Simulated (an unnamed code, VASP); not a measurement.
AlAs in VASP and in the unnamed code

The input INCAR:

```
PREC = Accurate ; ENCUT = 520
EDIFF = 1E-7 ; ISMEAR = -1
SIGMA = 0.05 ; LREAL = F
LASPH = T ; NELM = 100
ALGO = Normal ; ISIF = 2
LWAVE = F ; LCHARG = F
GGA = PE ; NBANDS = 16
```

Contents of KPOINTS:

```
regular mesh
0
Gamma
  8 8 5
```

POSCAR

```
AlAs
1.0
    3.7849014445      0.0000000000      0.0000000000
   -1.8924507223      3.2778208018      0.0000000000
    0.0000000000      0.0000000000      5.9955010000
As Al
2 2
Direct
    0.3333333333      0.6666666667      0.2500000000
    0.6666666667      0.3333333333      0.7500000000
    0.0000000000      0.0000000000      0.0000000000
    0.0000000000      0.0000000000      0.5000000000
```

The input input.yaml:

```yaml
crystal:
  lattice:
    - [3.7849014445, 0.0, 0.0]
    - [-1.8924507223, 3.2778208018, 0.0]
    - [0.0, 0.0, 5.995501]
  atoms:
    - { symbol: As, position: [0.3333333333, 0.6666666667, 0.25] }
    - { symbol: As, position: [0.6666666667, 0.3333333333, 0.75] }
    - { symbol: Al, position: [0.0, 0.0, 0.0] }
    - { symbol: Al, position: [0.0, 0.0, 0.5] }
hamiltonian:
  xc: pbe
  pseudopotentials: { kind: paw }
kpoints:
  mp_grid: { grid: [8, 8, 5] }
scf:
  occupations: { method: fermi_dirac, width: 0.05 }
output:
  forces: true
  stress: true
  eigenvalues: true
```

Measurements of this composition are mostly on another form, of space group No. 216.

Alike in both runs: task single point; functional PBE; k mesh 8 × 8 × 5; occupations fermi-dirac, width 0.05 eV; no spin polarisation.

|  | VASP | unnamed code |
| --- | --- | --- |
| version | VASP 6.6.1 | unnamed code |
| potentials or method | VASP PAW PBE potentials, release 64 (As, Al) | unnamed-code PAW |
| plane-wave cutoff (eV) | 520 | 420 |
| valence electrons in the cell | 16 | 36 |

VASP gave:

```
gap on the k mesh at the Fermi level (eV)       : none
pressure (GPa)                                  : 0.0
largest component of the traceless stress (GPa) : 0.29
```

Question: Estimate the unnamed code's values.

Answer: gap on the k mesh at the Fermi level (eV): none; pressure (GPa): -0.2; largest component of the traceless stress (GPa): 0.29.

A gap of «none» marks a metal or a gap that the smearing closes. The two sets of potentials don't hold the same shells in valence.

Cost of the runs:

- unnamed code: 6 s of wall time on 2 threads of an Intel Xeon at 2.5 GHz (Skylake/Cascade Lake), started by `dft run input.yaml --threads 2 --pin off --max-ram 5120MiB --backend cpu --events-out ev --progress --plain --runs-dir out`.

Each time is that of a single run on a shared host, so it is rough. A time includes anything else that the run computed. The unnamed code was a development build. These times show the scale of the cost.
